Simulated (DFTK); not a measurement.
Runs of DFTK 0.8.2 on SiC (Moissanite 3C). It takes space group F-43m (No. 216, cubic). Conventional cell: a = 4.358 Å, b = 4.358 Å, c = 4.358 Å, α = 90.00°, β = 90.00°, γ = 90.00°. Si (site symmetry -43m) is surrounded by 4 C at 1.89 Å. Around C (site symmetry -43m) lie 4 Si at 1.89 Å. 

```csv
task,level,potentials or basis,k mesh,cutoff (eV),SCF solver,gap on the mesh (eV),pressure (GPa)
band structure,LDA,"cp2k.nc.sr.lda.v0_1.largecore.gth (LDA, GTH)",10 × 10 × 10,1551,-,1.34,-7.2
band structure,BJ06,"cp2k.nc.sr.pbe.v0_1.semicore.gth (PBE, GTH)",8 × 8 × 8,2068,-,(a),-
band structure,PBEsol,"cp2k.nc.sr.pbe.v0_1.largecore.gth (PBE, GTH)",10 × 10 × 10,1578,-,(b),-
band structure,r2SCAN,"cp2k.nc.sr.pbe.v0_1.semicore.gth (PBE, GTH)",8 × 8 × 8,2068,ScfAndersonSolver,1.70,-0.7
```

Alike in all rows: no spin polarisation; cell as given; smearing fermi-dirac 0.05 eV.

Q: Estimate the missing entries.

A: (a) 1.62; (b) 1.22.

Caveats: GTH potentials come without recommended cutoffs, and this one wasn't checked for convergence (some runs); the potentials were made for another functional, which shifts forces and pressure (some runs); the program leaves the constant c of mgga_x_tb09 at 1, so the potential is Becke-Johnson's (BJ06) and not Tran and Blaha's, with levels but no total energy (some runs); the program warned that the kinetic-energy density falls under its von Weizsäcker bound, which can give unphysical results (some runs).

Timing: 4 timed runs behind this (inputs of 2 atoms) needed 5 to 15 min of wall time each, on one thread of AMD EPYC (Zen 3) or Intel Xeon at 2.5 GHz (Skylake/Cascade Lake). Of these: LDA band structure, 5 min; PBEsol band structure, 6.5 min; r2SCAN band structure, 15 min. Launch command: `julia --threads=1 run.jl`. This isn't a like-for-like benchmark. The hosts were shared with other jobs, which can slow a run.
